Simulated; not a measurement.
Sc, hcp: geometry optimisation

Level of theory: DFT, PBE, plane waves (420 eV) with PAW, scalar-relativistic.

k-point mesh 11×11×6, Fermi-Dirac smearing 0.1 eV, no spin polarisation. Cell and atoms relax.

Starting structure:

```
Sc
1.0
     3.30900    0.00000    0.00000
    -1.65450    2.86568    0.00000
     0.00000    0.00000    5.27330
Sc
2
Direct
  0.33333 0.66667 0.25000
  0.66667 0.33333 0.75000
```

Problem. What cell does the relaxation end in?

Solution. P6_3/mmc with a = 3.319 Å, c = 5.184 Å (c/a = 1.562); 24.73 Å³ per atom against 25.00 at the start (-1.1 %).

Problem. How much energy does the relaxation gain?

Solution. 1.9 meV per atom.

Path of the relaxation (the plane waves are chosen anew near the end, which can shift the energy a little):

| step | E − E(final) (meV/atom) | V (Å³/atom) | P (GPa) | max force (eV/Å) |
| --- | --- | --- | --- | --- |
| 0 | 1.85 | 25.002 | -0.55 | 0.000 |
| 1 | 0.04 | 24.686 | 0.09 | 0.000 |
| 2 | -0.04 | 24.734 | -0.03 | 0.000 |
| 3 | 0.00 | 24.734 | -0.03 | 0.000 |

Timing: the PBE relaxation behind this (2 atoms in its input) took 14 s (wall time) on one thread (processor not recorded). The program was a development build.
